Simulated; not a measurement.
Li₂ZrN₂ (P-3m1) from a database structure, relaxed with r2SCAN. The symmetry is P-3m1 (No. 164, trigonal); conventional cell a = 3.279 Å, c = 5.428 Å, 10.11 Å³ an atom. Around Li lie 4 N at 2.09–2.13 Å; around Zr lie 6 N at 2.25 Å; around N lie 4 Li at 2.09–2.13 Å and 3 Zr at 2.25 Å.

The axes x, y and z are those of this cell:
```
CELL_PARAMETERS angstrom
3.27897 0.00000 0.00000
-1.63949 2.83967 0.00000
0.00000 0.00000 5.42792
ATOMIC_POSITIONS crystal
Li 0.66667 0.33333 0.38414
Li 0.33333 0.66667 0.61586
Zr 0.00000 0.00000 0.00000
N 0.66667 0.33333 0.77695
N 0.33333 0.66667 0.22305
```

Unstrained: PBE gives an indirect gap of 1.745 eV, from Γ to L; the least direct gap is 2.408 eV at L. The r2SCAN gap is indirect, 2.124 eV (Γ to L), below the direct gap of 2.803 eV at L. HSE06 gives an indirect gap of 2.772 eV, from Γ to L; the least direct gap is 3.540 eV at L. Meshes: PBE 12×12×6, r2SCAN 12×12×6, HSE06 6×6×4. Strains are changes of length per length. After each strain the atoms were relaxed again with r2SCAN within the symmetry that the strain leaves, so tilts or polar shifts that break it weren't tested; points keep the names that they have in the unstrained zone. The values are computed, spin-unpolarised, and not measurements.

Q: Apply epitaxial -5.77 % in the xy plane, free normal strain +3.39 %. How far does the gap move, against the unstrained cell?

A: PBE: the gap goes from 1.745 to 1.191 eV (-0.554 eV); with r2SCAN the top three valence levels at Γ, grouped 2+1 from the top over 391 meV, become 2+1 over 828 meV. r2SCAN: the gap goes from 2.124 to 1.546 eV (-0.578 eV). HSE06: the gap goes from 2.772 to 2.182 eV (-0.590 eV). The r2SCAN energy rises by 97.9 meV an atom.

Q: Estimate what biaxial +2.07 % in x and y, z held does to the gap.

A: PBE: the gap goes from 1.745 to 1.843 eV (+0.098 eV); with r2SCAN the top three valence levels at Γ, grouped 2+1 from the top over 391 meV, become 2+1 over 302 meV. r2SCAN: the gap goes from 2.124 to 2.222 eV (+0.098 eV). HSE06: the gap goes from 2.772 to 2.871 eV (+0.099 eV). The r2SCAN energy rises by 11.4 meV an atom.

Q: Apply uniaxial +1.62 % along x, other directions held. How far does the gap move, against the unstrained cell?

A: PBE: the gap goes from 1.745 to 1.749 eV (+0.004 eV); with r2SCAN the top three valence levels at Γ, grouped 2+1 from the top over 391 meV, become 1+1+1 over 394 meV. r2SCAN: the gap goes from 2.124 to 2.127 eV (+0.003 eV). HSE06: the gap goes from 2.772 to 2.778 eV (+0.006 eV). The r2SCAN energy rises by 3.0 meV an atom.

The meshes of the hybrids are coarse, so their gaps aren't converged to the digits shown.

The splittings at Γ are without spin-orbit coupling, which regroups them where it is of like size.

Wall-clock times with 5 atoms in the input: PBE single point (4 runs), 1.7 to 3.7 s each; r2SCAN single point (4 runs), 4 to 9.5 s each; HSE06 single point (4 runs), 37 to 50 s each. They ran on 4 threads of Arm Neoverse V1. Launch command: `dft run input.yaml --threads 4 --pin off --max-ram 4608MiB --backend cpu --events-out ev --progress --plain --runs-dir out`. This isn't a like-for-like benchmark. The hosts were shared, and the program was a development build.
